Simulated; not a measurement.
CuO:

```
Cu O
1.0
     2.34465   -1.71340    0.00000
     2.34465    1.71340    0.00000
    -0.86055    0.00000    5.05944
Cu O
2 2
Direct
  0.00320 0.49680 0.00000
  0.49680 0.00320 0.50000
  0.57140 0.40560 0.25370
  0.40560 0.57140 0.75370
```

Program: an electronic-structure code. Alike in all runs: task band structure; potentials or basis built-in PAW; no spin polarisation; cell as given; cutoff (eV) 420; smearing fermi-dirac 0.05 eV.

**Question.** Order these runs on this cell by their pressure, lowest first.
A. level LDA; k mesh 10 × 10 × 5; mesh quality not flagged
B. level LDA+U; U Cu d U = 4.5 eV; k mesh 10 × 10 × 5; hubbard projectors ortho-atomic (the default); double counting fll (the default); mesh quality not flagged
C. level PBEsol; k mesh 6 × 6 × 3; mesh quality coarse
D. level PBEsol+U; U Cu d U = 5.3 eV; k mesh 10 × 10 × 5; hubbard projectors ortho-atomic (the default); double counting fll (the default); mesh quality not flagged
E. level BLYP; k mesh 6 × 6 × 3; mesh quality coarse

**Answer.** A (-9.6 GPa), B (-7.4 GPa), C (-2.6 GPa), D (-0.1 GPa), E (12.5 GPa).

Caveats: some runs use coarse meshes; the run has no spin polarisation; the PAW data sets come from PBE, with cores solved anew for the run's functional, which leaves a small shift of forces and pressure; U without spin polarisation on a metal has little footing (some runs); the potentials were made for another functional, which shifts forces and pressure (some runs).

Not every run made on this cell is shown here.

Wall time of the runs with 4 atoms in the input: PBEsol band structure, 8 s; BLYP band structure, 8.4 s; LDA band structure, 18 s; PBEsol+U band structure, 18 s; LDA+U band structure, 22 s. They ran on 2 threads of Arm Neoverse V1 or Arm Neoverse V2. Each time covers all that its run computed. The hosts were shared with other jobs. The program was a development build.
